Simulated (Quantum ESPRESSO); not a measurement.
**MoPt under changes of volume**

One of the cells (15.605 Å³/atom); the others are scaled copies at fixed shape and fractional positions:

```
Pt Mo
1.0
     2.82147    0.00000    0.00000
    -1.41074    2.44347    0.00000
     0.00000    0.00000    4.52709
Pt Mo
1 1
Direct
  0.33333 0.66667 0.50000
  0.66667 0.33333 0.00000
```

The cell comes from a database or a generator and needn't be the stable form of this composition.

```yaml
Program: Quantum ESPRESSO 7.5
Functional: PBE
Potentials_or_basis: SSSP 1.3 efficiency PBE
Cutoff: 816 eV
Density_cutoff: 5987 eV
k_mesh: 11 × 11 × 6
Occupations: fermi-dirac, width 0.05 eV
Spin: no spin polarisation
```

| volume (Å³/atom) | energy over the lowest point (meV/atom) | pressure (GPa) |
| --- | --- | --- |
| 14.669 | 37.83 | 16.0 |
| 14.981 | 13.05 | 9.1 |
| 15.293 | ? | ? |
| 15.605 | 0.00 | -2.4 |
| 15.917 | 9.09 | -7.2 |
| 16.230 | 27.06 | -11.5 |
| 16.542 | 52.93 | -15.3 |

Problem. What does the run at 15.293 Å³/atom give?

Solution. Energy over the lowest point 0.90 meV/atom; pressure 3.0 GPa.

Worked out: A Birch-Murnaghan fit of order 3 (a polynomial in V^(-2/3)) to the other rows has its minimum at 15.47 Å³/atom with B0 = V·E''(V) = 267 GPa and B' = 4.8 at fixed shape and positions, which overstates the stiffness. It gives 0.91 meV/atom at 15.293 Å³/atom, against the run's 0.90, and -dE/dV = 3.2 GPa, against 3.0.

Energies are extrapolated to zero smearing.

Timing: 7 timed runs behind this (PBE single point; inputs of 2 atoms) needed 33 to 53 s of wall time each (median 49 s), on one thread of Arm Neoverse V1. Launch command: `OMP_NUM_THREADS=1 pw.x -in pw.in > pw.out`. The hosts were shared with other jobs, which can slow a run.
